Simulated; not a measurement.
TiBr$_{2}$: a prediction, then the measurements

The calculation used DFT PBE, scalar-relativistic, plane waves, PAW.

Settings: cutoff 420 eV, Γ-centred mesh 12×12×6 on the computed 3-atom cell, Gaussian smearing of 0.10 eV; collinear spin from starting moments 1.7 0.0 0.0 μB.

Relaxed structure:

```
Ti Br
1.0
     3.73701    0.00000    0.00000
    -1.86851    3.23635    0.00000
     0.00000    0.00000    7.44156
Ti Br
1 2
Direct
  0.00000 0.00000 0.00000
  0.33333 0.66667 0.21452
  0.66667 0.33333 0.78548
```

| Item | Value |
| --- | --- |
| Space group | P-3m1 (No. 164) |
| Volume per atom | 202.5 bohr³ |
| Formation energy from the elements' standard states (uncorrected) | -1.066 eV/atom |
| Kohn–Sham band gap | none (metal) |
| Density of states at the Fermi level | 2.4 states/eV per cell |
| Orbital (Löwdin) character within 0.5 eV of the Fermi level | Ti 3d 92 % |
| Bader charge by site (e) | Ti (1 in the cell) 1.38, Br (2 in the cell) -0.69 |
| Total moment | 2.00 μB per cell |
| Moment by site (μB) | Ti1 1.52 |

The cell holds layers, chains or molecules and no dispersion correction was added, so their binding is poorly described.

Only this magnetic start was tried.

**Against measurements.**

Against the measured lattice constant a of TiBr2, 3.629 Å (a printed reference work (textbook)), the calculated 3.737 Å is off by +3.0 %. Measured lattice constant c of TiBr2: 6.492 Å (a printed reference work (textbook)). This calculation gives 7.442 Å (+14.6 %). The calculation is for 0 K without zero-point motion.

Another cell of TiBr2 relaxed alike, in P-6m2, lies 65 meV/atom lower, so this cell isn't the stable form at this level.

It was relaxed from a cell as deposited in COD. Löwdin shares on free-atom orbitals overweight diffuse shells.

Time and hardware: 3 of the runs behind this (inputs of 3 atoms) took 32 to 55 s of wall time each, on one thread of Arm Neoverse V2. Launch command: `dft run input.yaml --threads 1 --pin off --max-ram 2560MiB --backend cpu --events-out ev --progress --plain --runs-dir out`. The hosts were shared, so the times are rough. The program was a development build.
